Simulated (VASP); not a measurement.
LaS, 2 atoms in the cell. It takes space group Fm-3m (No. 225, cubic). The conventional cell has a = 5.854 Å, b = 5.854 Å, c = 5.854 Å, α = 90.00°, β = 90.00°, γ = 90.00°. La (site symmetry m-3m) is surrounded by 6 S at 2.93 Å. Around S (site symmetry m-3m) lie 6 La at 2.93 Å. 

* Program: VASP 6.6.1
* Task: single point
* Functional: RPBE
* Potentials or basis: VASP PAW PBE potentials, release 64 (La, S)
* Cutoff: 500 eV
* k mesh: 8 × 8 × 8
* Occupations: gaussian, width 0.05 eV
* Spin: no spin polarisation
* Further INCAR settings: ALGO = Normal; EDIFF = 1e-06; NBANDS = 16

Potentials or basis: VASP PAW PBE potentials, release 64 (La, S).

Command:

```sh
$ cat potpaw_PBE.64/La/POTCAR potpaw_PBE.64/S/POTCAR > POTCAR
$ mpirun -np 1 vasp_std > vasp.out
```

Hardware: 1 thread of Intel(R) Xeon(R) Platinum 8375C CPU @ 2.90GHz (Ice Lake), with other jobs on the host.

**Question.** Estimate the wall time of this run.

**Answer.** Run time: 37 s on 1 thread of Intel(R) Xeon(R) Platinum 8375C CPU @ 2.90GHz (Ice Lake) (shared host), peak memory 0.19 GiB. Counts: scf iterations 12, k points 29.
